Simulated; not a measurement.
**ScS (Fm-3m): lattice vibrations**

```xyz
2
Lattice="0.0000 2.5742 2.5742 2.5742 0.0000 2.5742 2.5742 2.5742 0.0000" Properties=species:S:1:pos:R:3 pbc="T T T"
Sc    2.5742    2.5742    2.5742
S     0.0000    0.0000    0.0000
```

Conventional cell: a = 5.148 Å, b = 5.148 Å, c = 5.148 Å, α = 90.00°, β = 90.00°, γ = 90.00°. Around Sc (atom 1) lie 6 S at 2.57 Å. S (atom 2) has 6 Sc at 2.57 Å as nearest neighbours.

Computed, not measured; unless marked otherwise by PBEsol, all-electron LAPW, scalar-relativistic. k mesh 14×14×14, Fermi-Dirac smearing of 0.100 eV, basis error target 0.5 meV/atom. The cell was relaxed by PAW under this functional.

Atoms are displaced by 0.01 Å in the smallest supercells that hold the wave vectors of a 2×2×2 mesh. Negative values stand for unstable modes.

Problem. What are the phonon energies at the solved wave vectors, in cm⁻¹?

Solution. 

| q | point | modes (cm⁻¹) |
| --- | --- | --- |
| 0.000 0.000 0.000 | Gamma | 323.5 (×3) |
| 0.500 0.000 0.000 | L | 98.5, 188.5 (×2), 282.8 (×2), 320.3 |
| 0.500 0.500 0.000 | X | 114.6 (×2), 123.6, 323.4 (×2), 336.7 |

Problem. Is the structure dynamically stable at these wave vectors?

Solution. Yes, no mode is unstable there; wave vectors off this mesh aren't tested.

Problem. How do the optical zone-centre modes decompose, and which are active?

Solution. Point group m-3m: Γ_opt = T1u.

| label | cm⁻¹ | activity | mostly |
| --- | --- | --- | --- |
| T1u | 323.5 | IR | S (58 %) |

In a metal the activity is that of symmetry alone; free carriers screen the infrared modes.

Problem. How well do frozen-core PAW files reproduce these all-electron values?

Solution. With a cutoff of 420 eV and displacements of 0.0025 Å, the r.m.s. difference over the modes is 0.2 cm⁻¹; the largest difference is 98.0 (PAW) against 98.5 cm⁻¹ (LAPW).

Problem. The cell is scaled evenly to 33.094 and 35.141 Å³ (from 34.117), with free atoms relaxed and the shape held. What are the mode Grüneisen parameters γ = −d ln ω/d ln V?

Solution. For the highest mode, 358.1 cm⁻¹ in the small cell and 316.3 in the large one give γ ≈ 2.07. From the change of the dynamical matrix on each mode:

```json
{"point": "Gamma", "cm⁻¹": "323.5", "γ": "2.02"}
{"point": "L", "cm⁻¹": "98.5", "γ": "6.97"}
{"point": "L", "cm⁻¹": "188.5", "γ": "2.24"}
{"point": "L", "cm⁻¹": "282.8", "γ": "1.69"}
{"point": "L", "cm⁻¹": "320.3", "γ": "1.51"}
{"point": "X", "cm⁻¹": "114.6", "γ": "0.55"}
{"point": "X", "cm⁻¹": "123.6", "γ": "0.87"}
{"point": "X", "cm⁻¹": "323.4", "γ": "2.10"}
{"point": "X", "cm⁻¹": "336.7", "γ": "2.07"}
```

Weighted by the modes' heat capacities at 300 K, the mean on this mesh is 2.16; it moves with the q mesh, and a coarse one overweights the zone boundary.

Known limits: responses of metals move with mesh and smearing; the frozen-core PAW files of the compared runs were fitted under PBE, their cores solved anew for this functional.

Cost: of two of the runs behind this (PBEsol phonon), the shorter took 4.2 min of wall time and the longer 24 min, on one thread of Arm Neoverse V2. Launch command: `dft run input.yaml --threads 1 --pin off --max-ram 3072MiB --backend cpu --events-out ev --progress --plain --runs-dir out`. The hosts were shared, so the times are rough. The program was a development build.
